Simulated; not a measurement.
Sc2Co (I4/mcm): electronic heat capacity and spin susceptibility from the density of states

Method: DFT PBE, scalar-relativistic, plane waves, PAW.

Plane waves to 420 eV, a k mesh through Γ of 8×8×8 on the computed 6-atom cell and Gaussian smearing (0.10 eV); no spin polarisation.

Relaxed cell: I4/mcm, a = 6.302 Å, b = 6.302 Å, c = 5.632 Å, α = 90.00°, β = 90.00°, γ = 90.00°, 6 atoms in the primitive cell. Whether it is the stable form of this composition wasn't checked.

The density of states at the Fermi level is 7.430 states/eV in the cell of 6 atoms (2 formula units; both spins, tetrahedra on a 12×12×12 mesh).

Q: What Sommerfeld coefficient and Pauli susceptibility does this give?

A: Per formula unit N(E_F) = 3.715 states/eV. γ = (π²/3) k_B² N(E_F) N_A = 2.357 mJ/(mol K²) per state/eV, so γ = 8.8 mJ/(mol K²), a mole of formula units. χ_P = μ_B² N(E_F) N_A = 3.23×10⁻⁵ emu/mol per state/eV gives 12.0×10⁻⁵ emu/mol. This is the bare band result: a measured γ of the same phase is as a rule larger by a factor 1 + λ from phonons and spin fluctuations, the spin part of χ is larger by the Stoner factor, and a measured χ also holds orbital and core terms. N(E_F) at one energy is sensitive to the mesh where the density of states has sharp peaks.

Spin polarisation was left out, and a magnetic state may lie lower.

A ferromagnetic start lost its moments in a first run, so spin was left out; other magnetic orders weren't tried.

Cost: 1 run of about 2.2 core-minutes, on Intel Xeon Platinum 8488C (Sapphire Rapids) (shared hosts).